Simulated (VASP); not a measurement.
# AlCu3 (Fm-3m) in VASP: notebook

The runs below take AlCu3 through single point, with PBE.

Everything below comes from runs of VASP 6.6.1. Logs are shortened: lines on timing, memory, paths and dates and some standing lists are left out, and cuts for length are marked.

## 1. The structure

It takes space group Fm-3m (No. 225, cubic). The conventional cell has a = 5.776 Å, b = 5.776 Å, c = 5.776 Å, α = 90.00°, β = 90.00°, γ = 90.00°. Cu (site symmetry -43m) is surrounded by 4 Al at 2.50 Å and 4 Cu at 2.50 Å. Cu (site symmetry m-3m) has 8 Cu at 2.50 Å as nearest neighbours. Around Al (site symmetry m-3m) lie 8 Cu at 2.50 Å.

The cell comes from a database or a generator and needn't be the stable form of this composition.

## 2. Single point, PBE

The input, INCAR:

```
  PREC = Accurate
  ENCUT = 250
  EDIFF = 1E-6
  ISMEAR = 0
  SIGMA = 0.1
  LREAL = F
  LASPH = T
  NELM = 100
  ALGO = Normal
  ISIF = 2
  LWAVE = F
  LCHARG = F
  GGA = PE
  NBANDS = 26
  ADDGRID = F
```

The input, KPOINTS:

```
Automatic mesh
0
Gamma
  2 2 2
```

The input, POSCAR:

```
AlCu3
1.0
    0.0000000000      2.8880109880      2.8880109880
    2.8880109880      0.0000000000      2.8880109880
    2.8880109880      2.8880109880      0.0000000000
Cu Al
3 1
Direct
    0.7356810000      0.7300070000      0.7614400000
    0.2731870000      0.2520390000      0.2306780000
    0.5098200000      0.5036970000      0.4975940000
   -0.0032560000      0.0106290000     -0.0174080000
```

Potentials or basis: VASP PAW PBE potentials, release 64 (Cu, Al).

Command:

```console
$ cat potpaw_PBE.64/Cu/POTCAR potpaw_PBE.64/Al/POTCAR > POTCAR
$ mpirun -np 1 vasp_std > vasp.out
```

OUTCAR:

```text
PREC = Accurate
   ENCUT = 250
   EDIFF = 1E-6
   ISMEAR = 0
   LREAL = F
   LASPH = T
   NELM = 100
   ISIF = 2
   GGA = PE

 Found      8 irreducible k-points:

 Following reciprocal coordinates:
            Coordinates               Weight
  0.000000  0.000000  0.000000      1.000000
  0.500000  0.000000  0.000000      1.000000
  0.000000  0.500000  0.000000      1.000000
  0.000000  0.000000  0.500000      1.000000
  0.500000  0.500000  0.500000      1.000000
  0.500000  0.500000  0.000000      1.000000
   k-points           NKPTS =      8   k-points in BZ     NKDIM =      8   number of bands    NBANDS=     26
   number of dos      NEDOS =    301   number of ions     NIONS =      4
   total plane-waves  NPLWV =  13824
   dimension x,y,z NGX =    24 NGY =   24 NGZ =   24
   dimension x,y,z NGXF=    48 NGYF=   48 NGZF=   48
   ions per type =               3   1
   NGX,Y,Z   is equivalent  to a cutoff of   9.77,  9.77,  9.77 a.u.
   NGXF,Y,Z  is equivalent  to a cutoff of  19.54, 19.54, 19.54 a.u.
 SYSTEM =  unknown system
   PREC   = accura    normal or accurate (medium, high low for compatibility)
   ISTART =      0    job   : 0-new  1-cont  2-samecut
   ICHARG =      2    charge: 1-file 2-atom 10-const
   ISPIN  =      1    spin polarized calculation?
   LNONCOLLINEAR =      F non collinear calculations
   LSORBIT =      F    spin-orbit coupling
   LASPH  =      T    aspherical Exc in radial PAW
   ENCUT  =  250.0 eV  18.37 Ry    4.29 a.u.   5.27  5.27  5.27*2*pi/ulx,y,z
   NELM   =    100;   NELMIN=  2; NELMDL= -5     # of ELM steps
   EDIFF  = 0.1E-05   stopping-criterion for ELM
   LREAL  =      F    real-space projection
   EDIFFG = 0.1E-04   stopping-criterion for IOM
   NSW    =      0    number of steps for IOM
   IBRION =     -1    ionic relax: 0-MD 1-quasi-New 2-CG
   NFREE  =      0    steps in history (QN), initial steepest desc. (CG)
   ISIF   =      2    stress and relaxation
   ISYM   =      2    0-nonsym 1-usesym 2-fastsym
   POTIM  = 0.5000    time-step for ionic-motion
   TEBEG  =    0.0;   TEEND  =   0.0 temperature during run
   PSTRESS=    0.0 pullay stress
   NELECT =      36.0000    total number of electrons
   NUPDOWN=      -1.0000    fix difference up-down
   EMIN   =  10.00;   EMAX   =-10.00  energy-range for DOS
   EFERMI =   0.00;   METHOD = LEGACY
   ISMEAR =     0;   SIGMA  =   0.10  broadening in eV -4-tet -1-fermi 0-gaus
   EFERMI_NEDOS =   21; number of points for ismear=-14 and -15
   IALGO  =     38    algorithm
   IMIX   =      4    mixing-type and parameters
     AMIX     =   0.40;   BMIX     =  1.00
     AMIX_MAG =   1.60;   BMIX_MAG =  1.00
  volume/ion in A,a.u.               =      12.04        81.28
  Fermi-wavevector in a.u.,A,eV,Ry     =   1.485594  2.807366 30.027919  2.206990
  Thomas-Fermi vector in A             =   2.598986
   LORBIT       =      0    0 simple, 1 ext, 2 COOP (PROOUT), +10 PAW based schemes
   GGA     = PE    functional components
   LHFCALC =     F    Hartree Fock is set to
   AEXX    =    0.0000 exact exchange contribution
   IVDW    =     0    specifies the selected vdW correction
   LEPSILON=     F    determine dielectric tensor
   LRPA    =     F    only Hartree local field effects (RPA)
 non-spin polarized calculation
 Gauss-broadening in eV      SIGMA  =   0.10
  energy-cutoff  :      250.00
  volume of cell :       48.18
 maximum number of plane-waves:       444
 NGX is ok and might be reduce to    24
   NGX = 11   NGY = 11   NGZ = 11

 number of electron      35.9999991 magnetization

 Free energy of the ion-electron system (eV)
  ---------------------------------------------------
  ext. energy  EPLUGINS =         0.00000000
  ---------------------------------------------------
  free energy    TOTEN  =       -14.40301635 eV

  energy without entropy =      -14.38920925  energy(sigma->0) =      -14.39611280

 E-fermi :  10.8225     XC(G=0): -12.2994

 val. band max:       10.7228919357   @ k =   0.5000   0.5000   0.0000
 cond. band min:      10.9178922264   @ k =   0.0000   0.5000   0.5000
 fundamental gap:      0.1950002906
 Fermi energy:        10.8224564524

 k-point     1 :       0.0000    0.0000    0.0000
  band No.  band energies     occupation
      1      -1.9234      2.00000
      2       3.8984      2.00000
      3       3.9557      2.00000
      4       4.0134      2.00000
      5       4.0383      2.00000
      6       4.0843      2.00000
[... 18 lines left out ...]
     25      15.4448      0.00000
     26      15.6988      0.00000

 k-point     2 :       0.5000    0.0000    0.0000
  band No.  band energies     occupation
      1       1.1248      2.00000
      2       1.4297      2.00000
      3       4.0758      2.00000
      4       4.0885      2.00000
      5       4.6504      2.00000
      6       4.7105      2.00000
[... 18 lines left out ...]
     25      19.4199      0.00000
     26      20.6546      0.00000

 k-point     3 :       0.0000    0.5000    0.0000
  band No.  band energies     occupation
      1       1.0875      2.00000
      2       1.4783      2.00000
      3       4.0808      2.00000
      4       4.0868      2.00000
      5       4.6047      2.00000
      6       4.6691      2.00000
[... 18 lines left out ...]
     25      19.3855      0.00000
     26      20.6932      0.00000

 k-point     4 :       0.0000    0.0000    0.5000
  band No.  band energies     occupation
      1       0.9433      2.00000
      2       1.6688      2.00000
      3       4.0456      2.00000
      4       4.0786      2.00000
      5       4.4657      2.00000
      6       4.5602      2.00000
[... 18 lines left out ...]
     25      19.1205      0.00000
     26      20.8709      0.00000

 k-point     5 :       0.5000    0.5000    0.5000
  band No.  band energies     occupation
      1       0.9450      2.00000
      2       1.6662      2.00000
      3       4.0453      2.00000
      4       4.0824      2.00000
      5       4.4710      2.00000
      6       4.5602      2.00000
[... 18 lines left out ...]
     25      19.1302      0.00000
     26      20.9063      0.00000

 k-point     6 :       0.5000    0.5000    0.0000
  band No.  band energies     occupation
      1       1.8432      2.00000
      2       2.2028      2.00000
      3       3.4716      2.00000
      4       3.7655      2.00000
      5       4.6259      2.00000
      6       4.6795      2.00000
[... 18 lines left out ...]
     25      20.4955      0.00000
     26      20.6999      0.00000

 [... further k-points ...]
[... 5 lines left out ...]
  --------------------------------------------------------------------------------------
  -------------------------------------------------------------------------------------
  Total       -6.0511464     -6.0274861     -5.9769596     -0.9415853      0.2572347     -0.1241537
  in kB     -201.2434371   -200.4565632   -198.7761994    -31.3143726      8.5548747     -4.1289905
  external PRESSURE =    -200.1587332 kB  Pullay stress =       0.0000000 kB

 VOLUME and BASIS-vectors are now :
 -----------------------------------------------------------------------------
  energy-cutoff  :      250.00
  volume of cell :       48.18
      direct lattice vectors                 reciprocal lattice vectors
     0.000000000  2.888010988  2.888010988    -0.173129535  0.173129535  0.173129535
     2.888010988  0.000000000  2.888010988     0.173129535 -0.173129535  0.173129535
     2.888010988  2.888010988  0.000000000     0.173129535  0.173129535 -0.173129535

 POSITION                                       TOTAL-FORCE (eV/Angst)
 -----------------------------------------------------------------------------------
      4.30732      4.32370      4.23292         0.187741     -0.070388      1.020146
      1.39409      1.45517      1.51686         0.320952     -0.251049     -0.503320
      2.89174      2.90942      2.92705        -0.278677     -0.211534     -0.290389
      2.86843      5.71634      2.90930        -0.230016      0.532971     -0.226436
 -----------------------------------------------------------------------------------
    total drift:                                0.000375      0.000188      0.000940

  FREE ENERGIE OF THE ION-ELECTRON SYSTEM (eV)
  ---------------------------------------------------
  free  energy   TOTEN  =       -14.4030163528 eV

  energy  without entropy=      -14.3892092460  energy(sigma->0) =      -14.39611280
```

Wall time 7.2 s (1 thread of Intel Xeon Platinum 8259CL at 2.50GHz (Skylake/Cascade Lake), shared host); peak memory 0.13 GiB.

The run converged, but a check on its numbers failed (symmetry, net force, bounds or a known fault of this set-up), so they aren't taken as properties of the crystal.

Caveat: the k mesh is coarse (spacing up to 0.94 Å⁻¹), so the values aren't converged; the cutoff lies under the usual one of these potentials, so the numbers hold a large basis-set error.

## 3. Single point, PBE

INCAR: that of step 2 with these lines changed.

```diff
@@ -1,3 +1,3 @@
   PREC = Accurate
-  ENCUT = 250
+  ENCUT = 350
   EDIFF = 1E-6
```

KPOINTS is that of step 2.

The input, POSCAR:

```
AlCu3
1.0
    0.0000000000      2.8880109880      2.8880109880
    2.8880109880      0.0000000000      2.8880109880
    2.8880109880      2.8880109880      0.0000000000
Cu Al
3 1
Direct
    0.7500000000      0.7500000000      0.7500000000
    0.2500000000      0.2500000000      0.2500000000
    0.5000000000      0.5000000000      0.5000000000
    0.0000000000      0.0000000000      0.0000000000
```

Potentials or basis: VASP PAW PBE potentials, release 64 (Cu, Al).

Command:

```console
$ cat potpaw_PBE.64/Cu/POTCAR potpaw_PBE.64/Al/POTCAR > POTCAR
$ mpirun -np 1 vasp_std > vasp.out
```

OUTCAR:

```text
PREC = Accurate
   ENCUT = 350
   EDIFF = 1E-6
   ISMEAR = 0
   LREAL = F
   LASPH = T
   NELM = 100
   ISIF = 2
   GGA = PE

 Found      3 irreducible k-points:

 Following reciprocal coordinates:
            Coordinates               Weight
  0.000000  0.000000  0.000000      1.000000
  0.500000  0.000000  0.000000      4.000000
  0.500000  0.500000  0.000000      3.000000
   k-points           NKPTS =      3   k-points in BZ     NKDIM =      3   number of bands    NBANDS=     26
   number of dos      NEDOS =    301   number of ions     NIONS =      4
   total plane-waves  NPLWV =  21952
   dimension x,y,z NGX =    28 NGY =   28 NGZ =   28
   dimension x,y,z NGXF=    56 NGYF=   56 NGZF=   56
   ions per type =               3   1
   NGX,Y,Z   is equivalent  to a cutoff of  11.40, 11.40, 11.40 a.u.
   NGXF,Y,Z  is equivalent  to a cutoff of  22.79, 22.79, 22.79 a.u.
 SYSTEM =  unknown system
   PREC   = accura    normal or accurate (medium, high low for compatibility)
   ISTART =      0    job   : 0-new  1-cont  2-samecut
   ICHARG =      2    charge: 1-file 2-atom 10-const
   ISPIN  =      1    spin polarized calculation?
   LNONCOLLINEAR =      F non collinear calculations
   LSORBIT =      F    spin-orbit coupling
   LASPH  =      T    aspherical Exc in radial PAW
   ENCUT  =  350.0 eV  25.72 Ry    5.07 a.u.   6.23  6.23  6.23*2*pi/ulx,y,z
   NELM   =    100;   NELMIN=  2; NELMDL= -5     # of ELM steps
   EDIFF  = 0.1E-05   stopping-criterion for ELM
   LREAL  =      F    real-space projection
   EDIFFG = 0.1E-04   stopping-criterion for IOM
   NSW    =      0    number of steps for IOM
   IBRION =     -1    ionic relax: 0-MD 1-quasi-New 2-CG
   NFREE  =      0    steps in history (QN), initial steepest desc. (CG)
   ISIF   =      2    stress and relaxation
   ISYM   =      2    0-nonsym 1-usesym 2-fastsym
   POTIM  = 0.5000    time-step for ionic-motion
   TEBEG  =    0.0;   TEEND  =   0.0 temperature during run
   PSTRESS=    0.0 pullay stress
   NELECT =      36.0000    total number of electrons
   NUPDOWN=      -1.0000    fix difference up-down
   EMIN   =  10.00;   EMAX   =-10.00  energy-range for DOS
   EFERMI =   0.00;   METHOD = LEGACY
   ISMEAR =     0;   SIGMA  =   0.10  broadening in eV -4-tet -1-fermi 0-gaus
   EFERMI_NEDOS =   21; number of points for ismear=-14 and -15
   IALGO  =     38    algorithm
   IMIX   =      4    mixing-type and parameters
     AMIX     =   0.40;   BMIX     =  1.00
     AMIX_MAG =   1.60;   BMIX_MAG =  1.00
  volume/ion in A,a.u.               =      12.04        81.28
  Fermi-wavevector in a.u.,A,eV,Ry     =   1.485594  2.807366 30.027919  2.206990
  Thomas-Fermi vector in A             =   2.598986
   LORBIT       =      0    0 simple, 1 ext, 2 COOP (PROOUT), +10 PAW based schemes
   GGA     = PE    functional components
   LHFCALC =     F    Hartree Fock is set to
   AEXX    =    0.0000 exact exchange contribution
   IVDW    =     0    specifies the selected vdW correction
   LEPSILON=     F    determine dielectric tensor
   LRPA    =     F    only Hartree local field effects (RPA)
 non-spin polarized calculation
 Gauss-broadening in eV      SIGMA  =   0.10
  energy-cutoff  :      350.00
  volume of cell :       48.18
 maximum number of plane-waves:       725
 NGX is ok and might be reduce to    28
   NGX = 13   NGY = 13   NGZ = 13

 number of electron      35.9999963 magnetization

 Free energy of the ion-electron system (eV)
  ---------------------------------------------------
  ext. energy  EPLUGINS =         0.00000000
  ---------------------------------------------------
  free energy    TOTEN  =       -14.86969286 eV

  energy without entropy =      -14.85986530  energy(sigma->0) =      -14.86477908

 E-fermi :  10.8690     XC(G=0): -12.3213

 val. band max:       10.7481657407   @ k =   0.5000   0.5000   0.0000
 cond. band min:      10.9898210190   @ k =   0.5000   0.5000   0.0000
 fundamental gap:      0.2416552782
 Fermi energy:        10.8689933798

 k-point     1 :       0.0000    0.0000    0.0000
  band No.  band energies     occupation
      1      -1.9243      2.00000
      2       4.0055      2.00000
      3       4.0055      2.00000
      4       4.0401      2.00000
      5       4.0401      2.00000
      6       4.0401      2.00000
[... 18 lines left out ...]
     25      15.5664      0.00000
     26      15.5664      0.00000

 k-point     2 :       0.5000    0.0000    0.0000
  band No.  band energies     occupation
      1       1.0422      2.00000
      2       1.5468      2.00000
      3       4.1410      2.00000
      4       4.1410      2.00000
      5       4.6154      2.00000
      6       4.6697      2.00000
[... 18 lines left out ...]
     25      19.0946      0.00000
     26      21.0646      0.00000

 k-point     3 :       0.5000    0.5000    0.0000
  band No.  band energies     occupation
      1       1.8789      2.00000
      2       2.1832      2.00000
      3       3.5341      2.00000
      4       3.7605      2.00000
      5       4.7181      2.00000
      6       4.7181      2.00000
[... 18 lines left out ...]
     25      20.5975      0.00000
     26      20.5975      0.00000

------------------------ aborting loop because EDIFF is reached ----------------------------------------

  FORCE on cell =-STRESS in cart. coord.  units (eV):
  Direction    XX          YY          ZZ          XY          YZ          ZX
  --------------------------------------------------------------------------------------
  -------------------------------------------------------------------------------------
  Total        2.5817488      2.5817488      2.5817488      0.0000000      0.0000000      0.0000000
  in kB       85.8614153     85.8614153     85.8614153      0.0000000      0.0000000      0.0000000
  external PRESSURE =      85.8614153 kB  Pullay stress =       0.0000000 kB

 VOLUME and BASIS-vectors are now :
 -----------------------------------------------------------------------------
  energy-cutoff  :      350.00
  volume of cell :       48.18
      direct lattice vectors                 reciprocal lattice vectors
     0.000000000  2.888010988  2.888010988    -0.173129535  0.173129535  0.173129535
     2.888010988  0.000000000  2.888010988     0.173129535 -0.173129535  0.173129535
     2.888010988  2.888010988  0.000000000     0.173129535  0.173129535 -0.173129535

 POSITION                                       TOTAL-FORCE (eV/Angst)
 -----------------------------------------------------------------------------------
      4.33202      4.33202      4.33202        -0.000000     -0.000000     -0.000000
      1.44401      1.44401      1.44401         0.000000      0.000000      0.000000
      2.88801      2.88801      2.88801        -0.000000      0.000000      0.000000
      0.00000      0.00000      0.00000        -0.000000      0.000000      0.000000
 -----------------------------------------------------------------------------------
    total drift:                                0.000000      0.000000      0.000000

  FREE ENERGIE OF THE ION-ELECTRON SYSTEM (eV)
  ---------------------------------------------------
  free  energy   TOTEN  =       -14.8696928641 eV

  energy  without entropy=      -14.8598652977  energy(sigma->0) =      -14.86477908
```

OSZICAR:

```text
N       E                     dE             d eps       ncg     rms          rms(c)
DAV:   1     0.221899955294E+03    0.22190E+03   -0.11876E+04   164   0.156E+03
DAV:   2    -0.431365384078E+01   -0.22621E+03   -0.21311E+03   158   0.307E+02
DAV:   3    -0.185551199566E+02   -0.14241E+02   -0.13814E+02   188   0.113E+02
DAV:   4    -0.188093160921E+02   -0.25420E+00   -0.25325E+00   206   0.170E+01
DAV:   5    -0.188176297966E+02   -0.83137E-02   -0.83133E-02   254   0.240E+00    0.166E+01
DAV:   6    -0.175977445572E+02    0.12199E+01   -0.39984E+01   180   0.149E+02    0.103E+01
DAV:   7    -0.149111337461E+02    0.26866E+01   -0.95627E+00   188   0.783E+01    0.172E+00
DAV:   8    -0.148980684191E+02    0.13065E-01   -0.68113E-01   194   0.183E+01    0.843E-01
DAV:   9    -0.148950986138E+02    0.29698E-02   -0.20832E-01   204   0.965E+00    0.122E+00
DAV:  10    -0.148693213093E+02    0.25777E-01   -0.81890E-02   190   0.688E+00    0.121E-01
DAV:  11    -0.148696450292E+02   -0.32372E-03   -0.50285E-03   190   0.113E+00    0.402E-02
DAV:  12    -0.148696947338E+02   -0.49705E-04   -0.51455E-04   202   0.267E-01    0.222E-02
DAV:  13    -0.148697052115E+02   -0.10478E-04   -0.64274E-05   198   0.236E-01    0.251E-02
DAV:  14    -0.148696925772E+02    0.12634E-04   -0.41562E-05   196   0.159E-01    0.286E-03
DAV:  15    -0.148696928641E+02   -0.28686E-06   -0.21327E-06   124   0.143E-02
   1 F= -.14869693E+02 E0= -.14864779E+02  d E =-.982757E-02
```

Run time: 7.7 s. Hardware: 1 thread of Intel Xeon Platinum 8259CL at 2.50GHz (Skylake/Cascade Lake), shared host; peak memory 0.15 GiB.

The run converged, but some of its settings lie outside the range that counts as converged, so its numbers aren't taken as properties of the crystal.

What came out:

```yaml
Free_energy: -14.8697 eV
Pressure: 8.6 GPa
Band_gap_on_the_k_mesh: none (metal or under the smearing width)
```

Caveat: the k mesh is coarse (spacing up to 0.94 Å⁻¹), so the values aren't converged; the cutoff is under 1.25 times the usual one of these potentials, so pressure, stress and relaxed cells hold a basis-set (Pulay) error.

## 4. Single point, PBE

INCAR is that of step 3.

KPOINTS is that of step 3.

The input, POSCAR:

```
AlCu3
1.0
    0.0000000000      2.8880109880      2.8880109880
    2.8880109880      0.0000000000      2.8880109880
    2.8880109880      2.8880109880      0.0000000000
Cu Al
3 1
Direct
    0.7356810000      0.7300070000      0.7614400000
    0.2731870000      0.2520390000      0.2306780000
    0.5098200000      0.5036970000      0.4975940000
   -0.0032560000      0.0106290000     -0.0174080000
```

Command:

```console
$ cat potpaw_PBE.64/Cu/POTCAR potpaw_PBE.64/Al/POTCAR > POTCAR
$ mpirun -np 1 vasp_std > vasp.out
```

Wall time 11 s (1 thread of Intel Xeon Platinum 8259CL at 2.50GHz (Skylake/Cascade Lake), shared host); peak memory 0.14 GiB.

These settings aren't checked as converged: the numbers below hold their error.

Results:

* Free energy: -14.7629 eV
* Pressure: 9.8 GPa
* Largest force: 1.085 eV/Å
* Band gap on the k mesh: none (metal or under the smearing width)

Caveat: the k mesh is coarse (spacing up to 0.94 Å⁻¹), so the values aren't converged; the cutoff is under 1.25 times the usual one of these potentials, so pressure, stress and relaxed cells hold a basis-set (Pulay) error.
